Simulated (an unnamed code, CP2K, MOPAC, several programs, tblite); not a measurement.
# Many methods on one cell: MoWS₄ (P-6m2)

MoWS₄ (P-6m2) from a database structure, relaxed with r2SCAN+rVV10 in the unnamed code, was computed with several methods. The symmetry is P-6m2 (No. 187, hexagonal); a = 3.171 Å, c = 12.464 Å in the conventional setting, 18.09 Å³ an atom. Mo is surrounded by 6 S at 2.40 Å; W is surrounded by 6 S at 2.41 Å; S is surrounded by 3 W at 2.41 Å; S is surrounded by 3 Mo at 2.40 Å. (Simulation; spin polarisation is off.)

```cif
data_structure
_symmetry_space_group_name_H-M 'P-6m2'
_symmetry_Int_Tables_number 187
_cell_length_a 3.1714
_cell_length_b 3.1714
_cell_length_c 12.4639
_cell_angle_alpha 90.000
_cell_angle_beta 90.000
_cell_angle_gamma 120.000
_cell_volume 108.57
loop_
_atom_site_label
_atom_site_type_symbol
_atom_site_symmetry_multiplicity
_atom_site_Wyckoff_symbol
_atom_site_fract_x
_atom_site_fract_y
_atom_site_fract_z
_atom_site_occupancy
Mo1 Mo 1 c 0.33333 0.66667 0.00000 1
W1 W 1 f 0.66667 0.33333 0.50000 1
S1 S 2 h 0.33333 0.66667 0.62534 1
S2 S 2 i 0.66667 0.33333 0.87514 1
```

Gaps and times are for a single point on this cell; volume and bulk modulus come from each method's own relaxation or energy curve at fixed shape, which is too stiff where a cell has free coordinates or axes. Times are rough, from shared hosts (Arm Neoverse V2), and each method has its own mesh and cell size. A double dagger marks a value from a curve with shape and coordinates held. PM7 (MOPAC), GFN1-xTB (tblite), GFN2-xTB (tblite) treat a cluster of cells at its zone centre, which samples few k points: where these miss a band edge, the gap comes out too large for that reason alone. Gaps from k meshes are read at a limited set of points (mesh, symmetry points, PBE's band edges), so each method's own least gap may be somewhat smaller. xTB and the PM methods were fitted mostly to molecules, and can miss a solid's gap by electronvolts. Minimal bases can be far off for gaps. Curves at held shape can't give the bulk modulus of a layered or molecular crystal, so none is listed. d marks a direct gap, i an indirect one (no mark: not told apart), a dash a value that wasn't computed or didn't pass its checks.

```tsv
method	kind	gap (eV)	own volume (Å³/atom)	bulk modulus (GPa)	atoms computed	processor time
light PBE (260 eV, its own mesh)	light plane-wave	0.91 i	–	–	6	3.2 s
GFN1-xTB (tblite)	tight binding	0.92	18.57‡	–	54	–
GFN2-xTB (tblite)	tight binding	0.94	18.67‡	–	54	–
PBE	semilocal	0.94 i	–	–	6	13 s
PBE/SZV (CP2K)	small basis	0.54 i	18.80‡	–	6	–
r2SCAN	semilocal	1.00 i	–	–	6	32 s
PBE/DZVP (CP2K)	small basis	0.92 i	18.36‡	–	6	–
PM7 (MOPAC)	semi-empirical	4.21	–	–	54	–
```

Against r2SCAN (1.00 eV) the nearest gap at the points sampled is that of GFN2-xTB (tblite) (-0.06 eV) and the farthest that of PM7 (MOPAC) (+3.21 eV). r2SCAN is only a yardstick of convenience: semilocal gaps usually lie below measured ones, which GLLB-SC and hybrids aim to mend.

Runs without a result: GLLB-SC (GPAW) (single point).

No spin-orbit coupling is included; it can move band edges with weight on the heavy atoms by tenths of an eV.
